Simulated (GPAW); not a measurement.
# CuPd (Skaergaardite) (Pm-3m) in GPAW: convergence with plane-wave cutoff (eV)

Aim: find how far plane-wave cutoff (eV) must go before the results for CuPd (Skaergaardite) settle, at PBE. This setting moves, with any that are tied to it; all else stays.

Everything below comes from runs of GPAW 26.7.0. Logs are shortened: lines on timing, memory, paths and dates and some standing lists are left out, and cuts for length are marked. The log counts tension as positive stress, the text compression.

## 1. The crystal as given

Symmetry: Pm-3m, No. 221, cubic system. The conventional cell has a = 2.988 Å, b = 2.988 Å, c = 2.988 Å, α = 90.00°, β = 90.00°, γ = 90.00°. Pd (site symmetry m-3m) has 8 Cu at 2.59 Å as nearest neighbours. Around Cu (site symmetry m-3m) lie 8 Pd at 2.59 Å.

## 2. With plane-wave cutoff (eV) 200

run.py reads:

```python
from ase import Atoms
from ase.dft.bandgap import bandgap
from ase.io import write
from ase.units import GPa
from gpaw import GPAW, PW, setup_paths

setup_paths.insert(0, '.')

atoms = Atoms(['Pd', 'Cu'],
              cell=[[2.988, 0.0, 0.0],
                    [0.0, 2.988, 0.0],
                    [0.0, 0.0, 2.988]],
              scaled_positions=[[0.5, 0.5, 0.5],
                                [0.0, 0.0, 0.0]],
              pbc=True)

calc = GPAW(mode=PW(200),
            xc='PBE',
            kpts={'size': (9, 9, 9), 'gamma': True},
            occupations={'name': 'fermi-dirac', 'width': 0.05},
            setups={'Cu': 'jth', 'Pd': 'jth'},
            nbands=-13,
            convergence={'density': 1e-05, 'energy': 1e-05},
            maxiter=100,
            txt='gpaw.txt')
atoms.calc = calc
energy = atoms.get_potential_energy()
forces = atoms.get_forces()
stress = atoms.get_stress()
calc.write('gs.gpw')
write('result.traj', atoms)
print(f'Energy: {energy:.6f} eV')
print('Forces (eV/A):')
print(forces.round(4))
print('Stress (GPa):', (stress / GPa).round(3))
print('Fermi level:', round(calc.get_fermi_level(), 4), 'eV')
print(f'Gap: {bandgap(calc)[0]:.4f} eV, direct: {bandgap(calc, direct=True)[0]:.4f} eV')
```

Potentials or basis: JTH PAW 2.0, PBE, pw.

Started as:

```
OMP_NUM_THREADS=1 python run.py
```

Run time: 8 s. Hardware: 1 thread of Arm Neoverse V2, shared host; peak memory 0.12 GiB.

Results:

- Free energy: 20.8382 eV
- Pressure: -857.7 GPa
- Band gap on the k mesh: none (metal or under the smearing width)

## 3. With plane-wave cutoff (eV) 250

run.py, as its differences from that of step 2:

```diff
@@ -16,3 +16,3 @@
 
-calc = GPAW(mode=PW(200),
+calc = GPAW(mode=PW(250),
             xc='PBE',
```

Potentials or basis: JTH PAW 2.0, PBE, pw.

Started as:

```
OMP_NUM_THREADS=1 python run.py
```

Wall time 8 s (1 thread of Arm Neoverse V2, shared host); peak memory 0.13 GiB.

Results:

```
Free energy            : -4.1646 eV
Pressure               : -171.8 GPa
Band gap on the k mesh : none (metal or under the smearing width)
```

## 4. With plane-wave cutoff (eV) 300

run.py, as its differences from that of step 3:

```diff
@@ -16,3 +16,3 @@
 
-calc = GPAW(mode=PW(250),
+calc = GPAW(mode=PW(300),
             xc='PBE',
```

Started as:

```
OMP_NUM_THREADS=1 python run.py
```

Wall time 8.4 s (1 thread of Arm Neoverse V2, shared host); peak memory 0.13 GiB.

What came out:

```yaml
Free_energy: -8.2159 eV
Pressure: -23.1 GPa
Band_gap_on_the_k_mesh: none (metal or under the smearing width)
```

## 5. With plane-wave cutoff (eV) 350

run.py, as its differences from that of step 4:

```diff
@@ -16,3 +16,3 @@
 
-calc = GPAW(mode=PW(300),
+calc = GPAW(mode=PW(350),
             xc='PBE',
```

Started as:

```
OMP_NUM_THREADS=1 python run.py
```

Run time: 10 s. Hardware: 1 thread of Arm Neoverse V2, shared host; peak memory 0.13 GiB.

What came out:

| Quantity | Value |
| --- | --- |
| Free energy | -8.7176 eV |
| Pressure | 2.9 GPa |
| Band gap on the k mesh | none (metal or under the smearing width) |

## 6. With plane-wave cutoff (eV) 400

run.py, as its differences from that of step 5:

```diff
@@ -16,3 +16,3 @@
 
-calc = GPAW(mode=PW(350),
+calc = GPAW(mode=PW(400),
             xc='PBE',
```

Potentials or basis: JTH PAW 2.0, PBE, pw.

Started as:

```
OMP_NUM_THREADS=1 python run.py
```

It took 11 s on 1 thread of Arm Neoverse V2, shared host; peak memory 0.14 GiB.

What came out:

```yaml
Free_energy: -8.8017 eV
Pressure: 2.5 GPa
Band_gap_on_the_k_mesh: none (metal or under the smearing width)
```

## 7. With plane-wave cutoff (eV) 500

run.py, as its differences from that of step 6:

```diff
@@ -16,3 +16,3 @@
 
-calc = GPAW(mode=PW(400),
+calc = GPAW(mode=PW(500),
             xc='PBE',
```

Started as:

```
OMP_NUM_THREADS=1 python run.py
```

Wall time 13 s (1 thread of Arm Neoverse V2, shared host); peak memory 0.14 GiB.

It converged, with:

```yaml
Free_energy: -9.0371 eV
Pressure: 0.9 GPa
Band_gap_on_the_k_mesh: none (metal or under the smearing width)
```

## 8. With plane-wave cutoff (eV) 600

run.py, as its differences from that of step 7:

```diff
@@ -16,3 +16,3 @@
 
-calc = GPAW(mode=PW(500),
+calc = GPAW(mode=PW(600),
             xc='PBE',
```

Started as:

```
OMP_NUM_THREADS=1 python run.py
```

Run time: 20 s. Hardware: 1 thread of Arm Neoverse V2, shared host; peak memory 0.15 GiB.

It converged, with:

```yaml
Free_energy: -9.1359 eV
Pressure: 3.5 GPa
Band_gap_on_the_k_mesh: none (metal or under the smearing width)
```

## 9. With plane-wave cutoff (eV) 800

run.py, as its differences from that of step 8:

```diff
@@ -16,3 +16,3 @@
 
-calc = GPAW(mode=PW(600),
+calc = GPAW(mode=PW(800),
             xc='PBE',
```

Potentials or basis: JTH PAW 2.0, PBE, pw.

Started as:

```
OMP_NUM_THREADS=1 python run.py
```

Run time: 21 s. Hardware: 1 thread of Arm Neoverse V2, shared host; peak memory 0.17 GiB.

It converged, with:

```yaml
Free_energy: -9.1587 eV
Pressure: 3.9 GPa
Band_gap_on_the_k_mesh: none (metal or under the smearing width)
```

## 10. With plane-wave cutoff (eV) 1000

run.py, as its differences from that of step 9:

```diff
@@ -16,3 +16,3 @@
 
-calc = GPAW(mode=PW(800),
+calc = GPAW(mode=PW(1000),
             xc='PBE',
```

Potentials or basis: JTH PAW 2.0, PBE, pw.

Started as:

```
OMP_NUM_THREADS=1 python run.py
```

gpaw.txt:

```text
__  _  _
 | _ |_)|_||  |
 |__||  | ||/\| - 26.7.0

Input parameters:
  mode=PW(ecut=1000.0),
  convergence={'density': 1e-05, 'energy': 1e-05},
  kpts=MonkhorstPack(size=(9, 9, 9), gamma=True),
  maxiter=100,
  nbands=-13,
  occupations=Occupations(name='fermi-dirac', width=0.05),
  setups={'Cu': 'jth', 'Pd': 'jth'},
  xc=XC(name='PBE')

Diagonalizing LCAO Hamiltonian
Converting LCAO to pw mode
   .------.
  /|      |
 * |      |
 | |  Pd  |
 | .------.
 |/      /
 Cu-----*

Atoms  # Å, Bohr magnetons
|   | symbol |        x |        y |        z |    initial magnetic moments |
|---|--------|----------|----------|----------|-----------------------------|
| 0 |     Pd | 1.494000 | 1.494000 | 1.494000 | ( 0.0000,  0.0000,  0.0000) |
| 1 |     Cu | 0.000000 | 0.000000 | 0.000000 | ( 0.0000,  0.0000,  0.0000) |

Unit cell  # Å
| periodic |        x |        y |        z |  lengths |    angles |
|----------|----------|----------|----------|----------|-----------|
|      yes | 2.988000 | 0.000000 | 0.000000 | 2.988000 | 90.000000 |
|      yes | 0.000000 | 2.988000 | 0.000000 | 2.988000 | 90.000000 |
|      yes | 0.000000 | 0.000000 | 2.988000 | 2.988000 | 90.000000 |

Number of symmetries: 48
Symmetry operations  # r_c * U_cc + t_c -> r_c
|    | kind |            matrix            |
|----|------|------------------------------|
|  0 |  E   |  1, 0, 0,  0, 1, 0,  0, 0, 1 |
|  1 |  σ   |  1, 0, 0,  0, 1, 0,  0, 0,-1 |
|  2 |  σ   |  1, 0, 0,  0, 0, 1,  0, 1, 0 |
|  3 |  C4  |  1, 0, 0,  0, 0, 1,  0,-1, 0 |
|  4 |  C4  |  1, 0, 0,  0, 0,-1,  0, 1, 0 |
|  5 |  σ   |  1, 0, 0,  0, 0,-1,  0,-1, 0 |
|  6 |  σ   |  1, 0, 0,  0,-1, 0,  0, 0, 1 |
|  7 |  C2  |  1, 0, 0,  0,-1, 0,  0, 0,-1 |
|  8 |  σ   |  0, 1, 0,  1, 0, 0,  0, 0, 1 |
|  9 |  C2  |  0, 1, 0,  1, 0, 0,  0, 0,-1 |
| 10 |  C3  |  0, 1, 0,  0, 0, 1,  1, 0, 0 |
| 11 |  S6  |  0, 1, 0,  0, 0, 1, -1, 0, 0 |
| 12 |  S6  |  0, 1, 0,  0, 0,-1,  1, 0, 0 |
| 13 |  C3  |  0, 1, 0,  0, 0,-1, -1, 0, 0 |
| 14 |  C4  |  0, 1, 0, -1, 0, 0,  0, 0, 1 |
[... 139 lines left out ...]
  MSR1-Mixer
  Pratt-step length: 0.05
  Maximum mixing coefficient: 0.75
  Old densities: 10
  SVD Regularization: 0.005
  Good broyden scale: 1.0
  Trust region scale: 1.0
  Backstep threshold: 4.0
  History deletion threshold: 6.0
  Fourier metric: weight=20.0, sigma=0.015

occupation numbers:
  Fermi-Dirac:
    width: 0.0500  # eV

poisson solver:
  ecut: 8000.0  # eV

xc functional:
  name: PBE with 2 nearest neighbor stencil

convergence criteria:
- Maximum integral of absolute [dens]ity change: 1e-05 electrons / valence electron
- Maximum [total energy] change in last 3 cyles: 1e-05 eV / valence electron
- Maximum integral of absolute [eigenst]ate change: 4e-08 eV^2 / valence electron
maximum number of iterations: 100

SCF iterations
|iter     | |      energy | eigst |  dens |
|---------|-|-------------|-------|-------|
|iter:   1| |  -10.343472 | +0.02 |       |
|iter:   2| |   -9.792002 | -1.19 | -1.24 |
|iter:   3| |   -9.273165 | -1.97 | -1.33 |
|iter:   4| |   -9.188984 | -2.36 | -1.67 |
|iter:   5| |   -9.172998 | -3.91 | -2.18 |
|iter:   6| |   -9.162821 | -3.84 | -2.33 |
|iter:   7| |   -9.162685 | -5.27 | -3.15 |
|iter:   8| |   -9.162662c| -5.29 | -3.45 |
|iter:   9| |   -9.162664c| -7.06 | -4.16 |
|iter:  10| |   -9.162664c| -8.34c| -4.71 |
|iter:  11| |   -9.162664c| -8.28c| -5.43c|

Converged in 11 steps
Energy contributions relative to reference atoms: (reference = -182334.938778)

Energy contributions:
  Kinetic:          13.128244
  Coulomb:         -15.870731
  Zero:              0.081952
  External:          0.000000
  Xc:               -6.495037
  Entropy:          -0.014181
  Spinorbit:         0.000000
  ----------------------------
  Free energy:      -9.169755
  Extrapolated:     -9.162664

dipole moment: (-9.465004, -9.465004, -9.465004)  # |e|*Ang

Fermi level: 5.676
Eigenvalues  # (at kpt = [0.000, 0.000, 0.000])
| band index |      eig [eV] | occ [0-2] |
|------------|---------------|-----------|
|          0 |      -106.051 |     2.000 |
|        ... |               |           |
|         11 |         3.270 |     2.000 |
|         12 |         3.270 |     2.000 |
|         13 |         3.270 |     2.000 |
|         14 |         4.586 |     2.000 |
|         15 |         4.586 |     2.000 |
|         16 |         5.557 |     1.832 |
[... 8 lines left out ...]
|         25 |        27.787 |     0.000 |
|         26 |        27.787 |     0.000 |
|        ... |               |           |
|         30 |        35.339 |     0.000 |

No gap
No difference between direct/indirect transitions

Forces  # eV/Ang
|       x |       y |       z |
|---------|---------|---------|
| 0.00000 | 0.00000 | 0.00000 |  # Pd   0
| 0.00000 | 0.00000 | 0.00000 |  # Cu   1

Stress tensor  # eV/Ang^3
|         x |         y |         z |
|-----------|-----------|-----------|
| -0.025933 |  0.000000 |  0.000000 |
|  0.000000 | -0.025933 |  0.000000 |
|  0.000000 |  0.000000 | -0.025933 |

# Writing to gs.gpw (mode='')
```

stdout:

```text
Energy: -9.162664 eV
Forces (eV/A):
[[0. 0. 0.]
 [0. 0. 0.]]
Stress (GPa): [-4.155 -4.155 -4.155  0.     0.     0.   ]
Fermi level: 5.6762 eV
Gap: 0.0000 eV, direct: 0.0000 eV
```

It took 37 s on 1 thread of Arm Neoverse V2, shared host; peak memory 0.2 GiB.

What came out:

```yaml
Free_energy: -9.1698 eV
Pressure: 4.2 GPa
Band_gap_on_the_k_mesh: none (metal or under the smearing width)
```

## 11. The series at a glance

```csv
plane-wave cutoff (eV),"energy less the tightest run, at zero smearing (meV/atom)",pressure (GPa),SCF cycles,CPU time (s),peak memory (GiB)
200,15002.36,-857.71,12,8,0.12
250,2502.20,-171.83,11,7.9,0.13
300,476.83,-23.13,11,8.4,0.13
350,226.07,2.87,11,10,0.13
400,184.05,2.46,11,11,0.14
500,66.35,0.87,11,13,0.14
600,16.92,3.50,11,20,0.15
800,5.55,3.92,11,21,0.17
1000,0.00,4.15,11,37,0.2
```

Not settled before the last step: the energy (to 1 meV/atom), the pressure (to 0.1 GPa). The tightest run that finished is the yardstick and may itself not be fully converged.

Caveats: the program truncates these outside data sets.
